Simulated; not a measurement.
**Epitaxial strain in Ta: moduli and critical thickness**

Computed with an electronic-structure code, DFT PBE, scalar-relativistic, plane waves, PAW. Run with 420 eV cutoff, 16×16×16 k-mesh, Gaussian smearing of 0.10 eV, no spin polarisation.

Reference structure (relaxed):

```yaml
crystal:
  lattice:
    - [3.31906, 0.00000, 0.00000]
    - [0.00000, 3.31906, 0.00000]
    - [0.00000, 0.00000, 3.31906]
  atoms:
    - { symbol: Ta, position: [0.00000, 0.00000, 0.00000] }
    - { symbol: Ta, position: [0.50000, 0.50000, 0.50000] }
```

The a-b plane is strained alike in both directions, as on a substrate, while c and the atoms relax within the symmetry that the strain leaves. Stress is positive in compression; energies are free energies at the smearing used, per atom. In a metal the modulus and the response of c depend on the k mesh and the smearing, and in simple metals such as Al they can be off by tens of per cent.

Spin–orbit coupling is left out, which can shift energies with elements as heavy as these.

```
strain (%) c (Å)  σ in plane (GPa)  ΔE (meV/atom)
      -6.0  3.6179             14.80         102.89
      -4.0  3.5023              9.89          45.11
      -2.0  3.4047              4.90          10.85
      +0.0  3.3191              0.09           0.00
      +2.0  3.2405             -4.04           9.47
      +4.0  3.1506             -6.27          34.46
      +6.0  3.0651             -7.71          64.40
```

Question: Get the biaxial modulus twice, from the stresses and from the energies of the innermost pair.

Answer: From stress: M = −Δσ/Δε = (4.90 − (-4.04)) / 0.040 = 224 GPa. Two in-plane directions each store σε/2, so the energy density is Mε²: M = (mean ΔE)/(V ε²) = 10.16 meV / (18.282 Å³ × 0.020²) × 0.16022 GPa Å³/meV = 223 GPa. The two agree.

Question: How well does Mε², with M from the stresses, predict the outermost points?

Answer: 91.8 meV predicted against 102.9 computed at -6.0 %; 91.8 meV predicted against 64.4 computed at +6.0 %. Compression costs more than stretching, the usual sign of bonds that stiffen as they shorten.

Question: How does c respond, and up to what thickness can a film with 1 % or 2 % misfit stay coherent on a thick substrate?

Answer: c answers with ε_c = −1.24 ε. In an isotropic solid that ratio is 2ν/(1 − ν), so ν = r/(2 + r) = 0.38. A film of thickness h stores Mε²h per area, 22.4 mJ/m² per nm at 1 %. The Matthews–Blakeslee balance for pure edge misfit dislocations, h = b/(8πf(1 + ν)) × (ln(h/b) + 1), with b taken as the in-plane vector a = 3.32 Å, solved by iteration, gives 3.1 nm at f = 1 % and 1.0 nm at 2 %. This is an isotropic estimate in which the moduli cancel; the real Burgers vector, glide system, anisotropy and slow kinetics can shift it by a factor of a few, mostly upward.

Wall-clock times with 2 atoms in the input, where recorded: PBE single point, 2.4 s on one thread of Intel Xeon 6975P-C (Granite Rapids); PBE cell relaxation (6 runs), 56 to 93 s each on one thread of Arm Neoverse V2. Launch command: `dft run input.yaml --threads 1 --pin off --max-ram 2560MiB --backend cpu --events-out ev --progress --plain --runs-dir out`. The times give a sense of scale, and aren't a controlled comparison. The hosts were shared, so the times are rough. The program was a development build.
